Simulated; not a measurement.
Input and command of a plane-wave DFT calculation:

```yaml
crystal:
  lattice:
    - [-1.9951632085, 1.9951632085, 7.6536964491]
    - [1.9951632085, -1.9951632085, 7.6536964491]
    - [1.9951632085, 1.9951632085, -7.6536964491]
  atoms:
    - { symbol: "Y", position: [0.3259821282, 0.3259821282, 0.0] }
    - { symbol: "Y", position: [0.6740178718, 0.6740178718, 0.0] }
    - { symbol: Ti, position: [0.5, 0.0, 0.5] }
    - { symbol: Ti, position: [0.0, 0.5, 0.5] }
    - { symbol: Ge, position: [0.1221964809, 0.1221964809, 0.0] }
    - { symbol: Ge, position: [0.8778035191, 0.8778035191, 0.0] }
basis:
  ecutwfc: 420
kpoints:
  mp_grid: { grid: [12, 12, 12] }
  band_path:
    path:
      - [[0.0, 0.0, 0.0], [0.0, 0.0, 0.5], [0.25, 0.25, 0.25], [0.0, 0.5, 0.0], [0.0, 0.0, 0.0], [0.5, 0.5, -0.5], [0.26698848, 0.73301152, -0.26698848]]
      - [[-0.26698848, 0.26698848, 0.26698848], [0.0, 0.0, 0.0]]
      - [[0.0, 0.0, 0.5], [-0.03397695, 0.03397695, 0.5]]
      - [[0.5, 0.5, -0.03397695], [0.5, 0.5, -0.5]]
    npoints: 14
hamiltonian:
  xc: pbesol
scf:
  occupations: { method: gaussian, width: 0.1 }
  n_extra_bands: 15
output:
  forces: true
  stress: true
  eigenvalues: true
  populations: true
  dos: { projected: true, de: 0.02, nscf_kmesh: { grid: [18, 18, 18] } }
  bader: true
```

```bash
dft run input.yaml --threads 1 --pin off --max-ram 2560MiB --backend cpu --events-out ev --progress --plain --runs-dir out
```

Processor: Arm Neoverse V1, 1 thread, on a host shared with other jobs.

**Question.** How long does it run, and how much memory does it take?

**Answer.** About 4 min on 1 thread of Arm Neoverse V1, with other jobs on the host, peak memory 1.7 GiB. It solves 52 bands at 163 k points (the mesh reduced by symmetry) with about 2405 plane waves, in 7 SCF iterations.
